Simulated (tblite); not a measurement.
**ZrSeS at GFN1-xTB (tblite): moving one setting at a time**

Aim: start from a run with usual settings and see what each changed setting does to the results.

Program: tblite 0.8.0. Level of theory: GFN1-xTB (tblite), atoms fixed, no spin polarisation. These are calculated values, not measurements.

### Step 1. The structure to begin with

It takes space group P3m1 (No. 156, trigonal). Conventional cell: a = 3.731 Å, b = 3.731 Å, c = 6.027 Å, α = 90.00°, β = 90.00°, γ = 120.00°. Around Zr (site symmetry 3m) lie 3 S at 2.56 Å and 3 Se at 2.69 Å. Se (site symmetry 3m) has 3 Zr at 2.69 Å as nearest neighbours. Around S (site symmetry 3m) lie 3 Zr at 2.56 Å.

As a file:

```cif
data_structure
_symmetry_space_group_name_H-M 'P3m1'
_symmetry_Int_Tables_number 156
_cell_length_a 3.7308
_cell_length_b 3.7308
_cell_length_c 6.0270
_cell_angle_alpha 90.000
_cell_angle_beta 90.000
_cell_angle_gamma 120.000
_cell_volume 72.65
loop_
_atom_site_label
_atom_site_type_symbol
_atom_site_symmetry_multiplicity
_atom_site_Wyckoff_symbol
_atom_site_fract_x
_atom_site_fract_y
_atom_site_fract_z
_atom_site_occupancy
Zr1 Zr 1 c 0.66667 0.33333 0.01278 1
Se1 Se 1 b 0.33333 0.66667 0.74409 1
S1 S 1 a 0.00000 0.00000 0.24313 1
```

The structure type (database structure) is imposed and need not be the compound's stable one.

### Step 2. The reference run

The input, run.py:

```python
import json
from ase import Atoms
from ase.build import make_supercell
from ase.units import Bohr, GPa, Hartree
from tblite.interface import Calculator

atoms = Atoms(['Zr', 'Se', 'S'],
              cell=[[3.73077057, 0.0, 0.0], [-1.86538528, 3.23094209, 0.0], [0.0, 0.0, 6.02703982]],
              scaled_positions=[[0.666666667, 0.333333333, 0.012778227], [0.333333333, 0.666666667, 0.744094355], [0.0, 0.0, 0.243127428]],
              pbc=True)
cluster = make_supercell(atoms, [[3, 0, 0], [0, 3, 0], [0, 0, 2]])
calc = Calculator('GFN1-xTB', cluster.numbers, cluster.positions / Bohr, lattice=cluster.cell[:] / Bohr, periodic=cluster.pbc)
calc.set('temperature', 0.02 / Hartree)
calc.set('max-iter', 150)
res = calc.singlepoint()
levels = res.get('orbital-energies') * Hartree
nv = round(res.get('orbital-occupations').sum() / 2)
cells = len(cluster) // len(atoms)
out = {'energy_per_cell': res.get('energy') * Hartree / cells, 'homo': levels[nv - 1], 'lumo': levels[nv],
       'stress': (-res.get('virial') * Hartree / cluster.get_volume() / GPa).tolist(), 'charges': res.get('charges')[:len(atoms)].tolist(), 'electrons': 2 * nv / cells}
json.dump(out, open('results.json', 'w'))
for key, value in out.items():
    print(key, value)
```

Command:

```console
$ python run.py
```

The program printed:

```text
------------------------------------------------------------
  cycle        total energy    energy error   density error
------------------------------------------------------------
      1     -143.5326439647  -1.4352002E+02   1.0465454E+00
      2      22.92870623573   1.6646135E+02   3.0404308E+00
      3     -143.2364183821  -1.6616512E+02   8.2331706E-01
      4     -152.5493561416  -9.3129378E+00   3.7939502E-01
      5     -152.8419621933  -2.9260605E-01   3.3937441E-01
      6     -154.5378046259  -1.6958424E+00   1.6396860E-01
      7     -155.0306370962  -4.9283247E-01   3.1644565E-02
      8     -155.0458192695  -1.5182173E-02   5.0134550E-03
      9     -155.0456709188   1.4835075E-04   3.5588531E-03
     10     -155.0447925558   8.7836294E-04   7.9153901E-03
     11     -155.0459954723  -1.2029165E-03   1.7436863E-04
     12     -155.0459964117  -9.3937328E-07   2.4125716E-05
     13     -155.0459964146  -2.8589398E-09   1.4296840E-05
------------------------------------------------------------

 total:                                   2.742 sec
energy_per_cell -234.38980333163752
homo -6.953481642971505
lumo -6.4447667448934896
stress [[0.7565955730820028, 3.0259107980833323e-05, -1.9685283551346823e-05], [3.0259107981057797e-05, 0.7566897500617132, -1.966507158750057e-07], [-1.9685283551397686e-05, -1.9665071587511074e-07, -6.013769381025351]]
charges [0.783620327897129, -0.3118946847882635, -0.47173270340327844]
electrons 16.0
```

Run time: 3.3 s. Hardware: 1 thread of Arm Neoverse V2, shared host; peak memory 0.12 GiB.

Gap 0.51 eV; pressure -1.5 GPa. The 54 atoms of the cluster fold only a few k-points onto the zone centre, so gap and energy may not be converged in the cluster's size.

### Step 3. Change: mixer-damping = 0.7

run.py, as its differences from that of step 2:

```diff
@@ -14,2 +14,3 @@
 calc.set('max-iter', 150)
+calc.set('mixer-damping', 0.7)
 res = calc.singlepoint()
```

Command:

```console
$ python run.py
```

The program printed:

```text
------------------------------------------------------------
  cycle        total energy    energy error   density error
------------------------------------------------------------
      1     -143.5326439647  -1.4352002E+02   1.0465454E+00
      2      136.7780187092   2.8031066E+02   3.8271209E+00
      3     -132.7419261329  -2.6951994E+02   8.5529124E-01
      4     -154.8060861022  -2.2064160E+01   2.0233250E-01
      5     -153.3810459984   1.4250401E+00   3.0733534E-01
      6     -153.1562210828   2.2482492E-01   3.0953732E-01
      7     -154.6401511109  -1.4839300E+00   1.4564246E-01
      8     -155.0155749636  -3.7542385E-01   4.9293425E-02
      9     -155.0221804553  -6.6054917E-03   4.4644963E-02
     10     -155.0270176571  -4.8372018E-03   3.7394322E-02
     11     -155.0459217607  -1.8904104E-02   2.0699822E-03
     12     -155.0459934991  -7.1738438E-05   5.4245267E-04
     13     -155.0459860576   7.4415684E-06   7.1839900E-04
     14     -155.0459905280  -4.4704484E-06   5.4910591E-04
     15     -155.0459963872  -5.8592043E-06   4.2066677E-05
     16     -155.0459964086  -2.1423517E-08   2.2615171E-05
     17     -155.0459964176  -8.9293621E-09   1.0025297E-06
------------------------------------------------------------

 total:                                   3.006 sec
energy_per_cell -234.38980333618105
homo -6.953459610924257
lumo -6.444772359466172
stress [[0.7565122702070197, 3.02058147642631e-05, -1.968512423344919e-05], [3.0205814764510674e-05, 0.7566063873697525, -1.972515185869929e-07], [-1.9685124233569445e-05, -1.9725151878662695e-07, -6.013736007168435]]
charges [0.7836001848871053, -0.3118700825055518, -0.4717269526314777]
electrons 16.0
```

Run time: 3.6 s. Hardware: 1 thread of Arm Neoverse V2, shared host; peak memory 0.12 GiB.

Against the reference run the gap moves by 0.00 eV and the energy by 0.0 meV/atom.

### Step 4. Change: temperature = 0.1

run.py, as its differences from that of step 3:

```diff
@@ -12,5 +12,4 @@
 calc = Calculator('GFN1-xTB', cluster.numbers, cluster.positions / Bohr, lattice=cluster.cell[:] / Bohr, periodic=cluster.pbc)
-calc.set('temperature', 0.02 / Hartree)
+calc.set('temperature', 0.1 / Hartree)
 calc.set('max-iter', 150)
-calc.set('mixer-damping', 0.7)
 res = calc.singlepoint()
```

Command:

```console
$ python run.py
```

The program printed:

```text
------------------------------------------------------------
  cycle        total energy    energy error   density error
------------------------------------------------------------
      1     -143.5326587477  -1.4352004E+02   1.0465451E+00
      2      23.44112747245   1.6697379E+02   3.0494917E+00
      3     -143.3029453645  -1.6674407E+02   8.2227306E-01
      4     -152.5553463017  -9.2524009E+00   3.7913028E-01
      5     -152.8506856169  -2.9533932E-01   3.3879918E-01
      6     -154.6137908840  -1.7631053E+00   1.5251295E-01
      7     -155.0417862880  -4.2799540E-01   2.7728651E-02
      8     -155.0521669880  -1.0380700E-02   8.7124413E-03
      9     -155.0527740113  -6.0702334E-04   3.3138232E-03
     10     -155.0517661764   1.0078350E-03   7.6113785E-03
     11     -155.0528596823  -1.0935060E-03   1.7159384E-03
     12     -155.0528919516  -3.2269241E-05   1.1682279E-03
     13     -155.0529192408  -2.7289191E-05   2.3815735E-04
     14     -155.0529201648  -9.2404423E-07   8.0237454E-05
     15     -155.0529202734  -1.0860481E-07   2.5906509E-05
     16     -155.0529202724   1.0183498E-09   2.4987746E-05
     17     -155.0529202850  -1.2624128E-08   3.1267957E-06
------------------------------------------------------------

 total:                                   3.009 sec
energy_per_cell -234.40027044895064
homo -6.958811853789327
lumo -6.409155888976535
stress [[0.6118982287193303, 2.50670399162728e-05, -1.9461848340590995e-05], [2.5067039916821146e-05, 0.6119861682528881, -2.8322393879737925e-07], [-1.9461848340341123e-05, -2.8322393920517633e-07, -5.90279424943757]]
charges [0.7778938125376613, -0.30718466652033377, -0.4707060064112643]
electrons 16.0
```

It took 3.6 s on 1 thread of Arm Neoverse V2, shared host; peak memory 0.12 GiB.

Against the reference run the gap moves by +0.04 eV and the energy by -3.5 meV/atom.

### Step 5. Change: method = IPEA1-xTB

run.py, as its differences from that of step 4:

```diff
@@ -11,4 +11,4 @@
 cluster = make_supercell(atoms, [[3, 0, 0], [0, 3, 0], [0, 0, 2]])
-calc = Calculator('GFN1-xTB', cluster.numbers, cluster.positions / Bohr, lattice=cluster.cell[:] / Bohr, periodic=cluster.pbc)
-calc.set('temperature', 0.1 / Hartree)
+calc = Calculator('IPEA1-xTB', cluster.numbers, cluster.positions / Bohr, lattice=cluster.cell[:] / Bohr, periodic=cluster.pbc)
+calc.set('temperature', 0.02 / Hartree)
 calc.set('max-iter', 150)
```

Command:

```console
$ python run.py
```

The program printed:

```text
------------------------------------------------------------
  cycle        total energy    energy error   density error
------------------------------------------------------------
      1     -154.6215772516  -1.5486643E+02   1.1084126E+00
      2     -154.8018507223  -1.8027347E-01   8.3709613E-01
      3     -159.7656797393  -4.9638290E+00   5.1228741E-01
      4     -161.0064206091  -1.2407409E+00   1.6457168E-01
      5     -161.3383854091  -3.3196480E-01   3.7172229E-02
      6     -161.3464691430  -8.0837338E-03   2.5305451E-02
      7     -161.3526022751  -6.1331322E-03   2.0501053E-04
      8     -161.3526007582   1.5169640E-06   4.8235574E-04
      9     -161.3526024775  -1.7193946E-06   2.6274336E-04
     10     -161.3526032484  -7.7086329E-07   2.2374919E-06
------------------------------------------------------------

 total:                                   2.440 sec
energy_per_cell -243.92377627938927
homo -12.416401728972634
lumo -11.115026309351656
stress [[0.23564375490860134, -8.089233926801701e-08, -1.4227865783806462e-09], [-8.089233914858929e-08, 0.2356437405949418, 1.5151775145153227e-08], [-1.4227866567335138e-09, 1.5151775374086986e-08, -3.749394887478512]]
charges [0.6564799516192692, -0.3179508333235185, -0.3385291182824129]
electrons 16.0
```

Wall time 3 s (1 thread of Arm Neoverse V2, shared host); peak memory 0.12 GiB.

Totals of another method or basis aren't compared here.

### Step 6. Change: charge = 2.0

run.py, as its differences from that of step 5:

```diff
@@ -11,3 +11,3 @@
 cluster = make_supercell(atoms, [[3, 0, 0], [0, 3, 0], [0, 0, 2]])
-calc = Calculator('IPEA1-xTB', cluster.numbers, cluster.positions / Bohr, lattice=cluster.cell[:] / Bohr, periodic=cluster.pbc)
+calc = Calculator('GFN1-xTB', cluster.numbers, cluster.positions / Bohr, lattice=cluster.cell[:] / Bohr, charge=2.0, periodic=cluster.pbc)
 calc.set('temperature', 0.02 / Hartree)
```

Command:

```console
$ python run.py
```

The program printed:

```text
------------------------------------------------------------
  cycle        total energy    energy error   density error
------------------------------------------------------------
      1     -146.9073275280  -1.4689471E+02   9.8921079E-01
      2     0.2080269824432   1.4711535E+02   2.7632456E+00
      3     -141.5609155282  -1.4176894E+02   8.3242731E-01
      4     -152.0211879704  -1.0460272E+01   3.9434516E-01
      5     -152.1430071179  -1.2181915E-01   3.4988729E-01
      6     -152.2468366359  -1.0382952E-01   3.4269637E-01
      7     -152.3759575641  -1.2912093E-01   3.3226338E-01
      8     -154.4354430953  -2.0594855E+00   6.3967617E-02
      9     -154.4865930132  -5.1149918E-02   3.8374804E-02
     10     -154.5151651701  -2.8572157E-02   3.1878629E-03
     11     -154.5154394118  -2.7424171E-04   2.5205238E-03
     12     -154.5154118020   2.7609738E-05   2.7666488E-03
     13     -154.5155488284  -1.3702635E-04   5.6575758E-04
     14     -154.5155544265  -5.5980630E-06   5.4834237E-05
     15     -154.5155544933  -6.6823475E-08   2.8381891E-05
     16     -154.5155544624   3.0897468E-08   5.3167134E-05
     17     -154.5155545006  -3.8185703E-08   3.4691087E-05
     18     -154.5155545238  -2.3265017E-08   1.2807921E-06
------------------------------------------------------------

 total:                                   3.062 sec
energy_per_cell -233.58791116206743
homo -7.5434551489813995
lumo -7.5434551401347045
stress [[0.04899470792476234, 0.000152054944792697, -1.779816325474808e-05], [0.00015205494479308336, 0.04922697251998679, -8.902806803787448e-07], [-1.779816325435942e-05, -8.902806805203944e-07, -6.110609955485847]]
charges [0.754719106909264, -0.23815974498161815, -0.4054376671897192]
electrons 15.88888888888889
```

Wall time 3.6 s (1 thread of Arm Neoverse V2, shared host); peak memory 0.12 GiB.

A charged periodic cell is another system, so nothing is compared.

### Step 7. Change: cluster = 1x1x1

run.py, as its differences from that of step 6:

```diff
@@ -10,4 +10,4 @@
               pbc=True)
-cluster = make_supercell(atoms, [[3, 0, 0], [0, 3, 0], [0, 0, 2]])
-calc = Calculator('GFN1-xTB', cluster.numbers, cluster.positions / Bohr, lattice=cluster.cell[:] / Bohr, charge=2.0, periodic=cluster.pbc)
+cluster = make_supercell(atoms, [[1, 0, 0], [0, 1, 0], [0, 0, 1]])
+calc = Calculator('GFN1-xTB', cluster.numbers, cluster.positions / Bohr, lattice=cluster.cell[:] / Bohr, periodic=cluster.pbc)
 calc.set('temperature', 0.02 / Hartree)
```

Command:

```console
$ python run.py
```

The program printed:

```text
------------------------------------------------------------
  cycle        total energy    energy error   density error
------------------------------------------------------------
      1     -7.269635441199  -7.2689342E+00   1.0448885E+00
      2      3.337173537448   1.0606809E+01   3.4848945E+00
      3     -7.770163825863  -1.1107337E+01   7.1159366E-01
      4     -8.233624504087  -4.6346068E-01   2.0666660E-01
      5     -8.257365198770  -2.3740695E-02   1.3716343E-01
      6     -8.277713681133  -2.0348482E-02   3.7268434E-02
      7     -8.278899585755  -1.1859046E-03   2.2385740E-02
      8     -8.279405045078  -5.0545932E-04   1.1170725E-03
      9     -8.279085969512   3.1907557E-04   1.7076452E-02
     10     -8.279405427620  -3.1945811E-04   4.0929990E-04
     11     -8.279405505960  -7.8340042E-08   2.9506695E-04
     12     -8.279405585329  -7.9369826E-08   1.1397758E-04
     13     -8.279405599346  -1.4016925E-08   7.5238204E-06
------------------------------------------------------------

 total:                                   0.122 sec
energy_per_cell -225.2941018161211
homo -10.253886642905027
lumo -10.073048660983247
stress [[15.319036132512505, 6.050071735776557e-05, -2.4832636289389167e-06], [6.0500717356717045e-05, 15.319118261287223, 8.219122356163886e-07], [-2.4832636297917625e-06, 8.219122343759917e-07, 18.277464065315584]]
charges [0.6223832238218484, -0.2552458223601228, -0.3671374014615919]
electrons 16.0
```

It took 0.68 s on 1 thread of Arm Neoverse V2, shared host; peak memory 0.097 GiB.

Against the reference run the gap moves by -0.33 eV and the energy by +3031.9 meV/atom. One cell at the zone centre alone can't describe the crystal.

### Step 8. Change: cluster = 4x4x3

run.py, as its differences from that of step 7:

```diff
@@ -10,3 +10,3 @@
               pbc=True)
-cluster = make_supercell(atoms, [[1, 0, 0], [0, 1, 0], [0, 0, 1]])
+cluster = make_supercell(atoms, [[4, 0, 0], [0, 4, 0], [0, 0, 3]])
 calc = Calculator('GFN1-xTB', cluster.numbers, cluster.positions / Bohr, lattice=cluster.cell[:] / Bohr, periodic=cluster.pbc)
```

Command:

```console
$ python run.py
```

The program printed:

```text
------------------------------------------------------------
  cycle        total energy    energy error   density error
------------------------------------------------------------
      1     -382.8830537237  -3.8284940E+02   1.0476016E+00
      2      68.25460134249   4.5113766E+02   3.0695761E+00
      3     -381.9450019740  -4.5019960E+02   8.2434067E-01
      4     -406.8325669217  -2.4887565E+01   3.8058547E-01
      5     -407.5379807590  -7.0541384E-01   3.4238602E-01
      6     -412.0071761844  -4.4691954E+00   1.7333012E-01
      7     -413.4829203024  -1.4757441E+00   3.2368037E-02
      8     -413.5245547993  -4.1634497E-02   7.1458412E-03
      9     -413.5252493158  -6.9451646E-04   3.7117489E-03
     10     -413.5243454879   9.0382781E-04   5.7723939E-03
     11     -413.5260770272  -1.7315392E-03   5.6658005E-04
     12     -413.5260956275  -1.8600364E-05   7.7375607E-05
     13     -413.5260956981  -7.0559395E-08   1.7998780E-05
------------------------------------------------------------

 total:                                  20.479 sec
energy_per_cell -234.42954627479241
homo -6.938667310011531
lumo -6.441100558320683
stress [[0.48715387708540225, 2.7113107547205177e-05, -8.416640094178791e-06], [2.7113107547612962e-05, 0.48726230542155696, 4.4647126052347755e-07], [-8.416640094174901e-06, 4.464712606226001e-07, -6.292777025941196]]
charges [0.7829333813199433, -0.310887995457653, -0.47208101950389164]
electrons 16.0
```

Run time: 21 s. Hardware: 1 thread of Arm Neoverse V2, shared host; peak memory 0.32 GiB.

Against the reference run the gap moves by -0.01 eV and the energy by -13.2 meV/atom. Another cluster folds other k-points onto the zone centre, and changes which images the real-space sums reach.

### Step 9. Results

| change | ends | gap (eV) | energy (meV/atom) | pressure (GPa) | time |
| --- | --- | --- | --- | --- | --- |
| none | converged | 0.51 | 0 | -1.5 | 3.3 s |
| mixer-damping = 0.7 | converged | 0.00 | 0.0 | 0.0 | 3.6 s |
| temperature = 0.1 | converged | +0.04 | -3.5 | -0.1 | 3.6 s |
| method = IPEA1-xTB | converged | +0.79 | – | +0.4 | 3 s |
| charge = 2.0 | converged | – | – | – | 3.6 s |
| cluster = 1x1x1 | converged | -0.33 | +3031.9 | +17.8 | 0.68 s |
| cluster = 4x4x3 | converged | -0.01 | -13.2 | -0.3 | 21 s |

The first row holds values, the others changes from it. Keys are the program's: temperature in eV (tblite) or K (CP2K), cutoffs in Ry, CUTOFP in Å. Among the numerical settings, cluster = 1x1x1 moves the energy most (+3031.9 meV/atom). The changed runs test settings; they are no properties of the crystal.
